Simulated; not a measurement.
A 3-atom cell of HgF2 started from a crystallographic database, relaxed with r2SCAN+rVV10, was run in a plane-wave code under altered settings. All numbers are computed, without spin polarisation but where a row says otherwise.

```yaml
crystal:
  lattice:
    - [0.00000, 2.76010, 2.76010]
    - [2.76010, 0.00000, 2.76010]
    - [2.76010, 2.76010, 0.00000]
  atoms:
    - { symbol: Hg, position: [0.00000, 0.00000, 0.00000] }
    - { symbol: F, position: [0.25000, 0.25000, 0.25000] }
    - { symbol: F, position: [0.75000, 0.75000, 0.75000] }
```

The base run's other keys:
```yaml
kpoints:
  mp_grid: { grid: [4, 4, 4] }
hamiltonian:
  xc: hse06
scf:
  occupations: { method: fixed }
  n_extra_bands: 4
```

It takes 13 iterations with 869 plane waves at 420 eV and 8 k points, and leaves a mean stress of +2.57 GPa. The gap over this mesh is 2.903 eV. It ran on 4 threads of Arm Neoverse N1, with other jobs on the host.

Outcomes, with energy and stress as changes against the base:

| setting | outcome | ΔF (meV/atom) | Δ mean stress (GPa) | gap on the mesh (eV) | iterations | wall time |
| --- | --- | --- | --- | --- | --- | --- |
| PBE hybrid, exx coeff 0.4, unscreened | converged | – | -2.4 | 5.392 | 18 | 8.7 s |
| PBE hybrid, exx coeff 0.15, omega 0.1 1/Å | converged | – | +1.5 | 2.301 | 13 | 7.7 s |
| PBE hybrid, exx coeff 0.05, unscreened | converged | – | +3.2 | 1.455 | 10 | 6.7 s |
| PBE hybrid, exx coeff 0.3, omega 0.3 1/Å | converged | – | -0.6 | 3.008 | 13 | 8.3 s |
| kpoints.mp_grid.grid: [5, 5, 5] | converged | -0.4 | 0.0 | 2.901 | 13 | 13 s |

A dash marks a value that wasn't obtained or can't be compared. Stress is positive in compression. The base took 8.1 s.

- PBE hybrid, exx coeff 0.4, unscreened. That is 40 % exact exchange, at all ranges, against HSE06's 25 % screened at 0.208 1/Å. The mean stress moves by -2.4 GPa and the gap on the mesh by +2.489 eV (to 5.392). Totals of different functionals aren't comparable.
- PBE hybrid, exx coeff 0.15, omega 0.1 1/Å. That is 15 % exact exchange, screened with ω = 0.1 1/Å, against HSE06's 25 % screened at 0.208 1/Å. The mean stress moves by +1.5 GPa and the gap on the mesh by -0.602 eV (to 2.301). Totals of different functionals aren't comparable. The program warns that on this mesh the truncation of the exchange isn't bounded, so part of the change can be an error of the mesh.
- PBE hybrid, exx coeff 0.05, unscreened. That is 5 % exact exchange, at all ranges, against HSE06's 25 % screened at 0.208 1/Å. The mean stress moves by +3.2 GPa and the gap on the mesh by -1.448 eV (to 1.455). Totals of different functionals aren't comparable.
- PBE hybrid, exx coeff 0.3, omega 0.3 1/Å. That is 30 % exact exchange, screened with ω = 0.3 1/Å, against HSE06's 25 % screened at 0.208 1/Å. The mean stress moves by -0.6 GPa and the gap on the mesh by +0.105 eV (to 3.008). Totals of different functionals aren't comparable.

Within 1 meV an atom, 0.1 GPa and 0.005 eV of the base stay: kpoints.mp_grid.grid: [5, 5, 5].

Spin-orbit coupling is left out; in compounds of Pb, Bi, Tl or Hg it can lower a gap by up to about 1 eV, split its edges or invert the bands.

The program warns that its thresholds are loose for a hybrid's stress.

The meshes of the hybrids are coarse, so their gaps aren't converged to the digits shown.
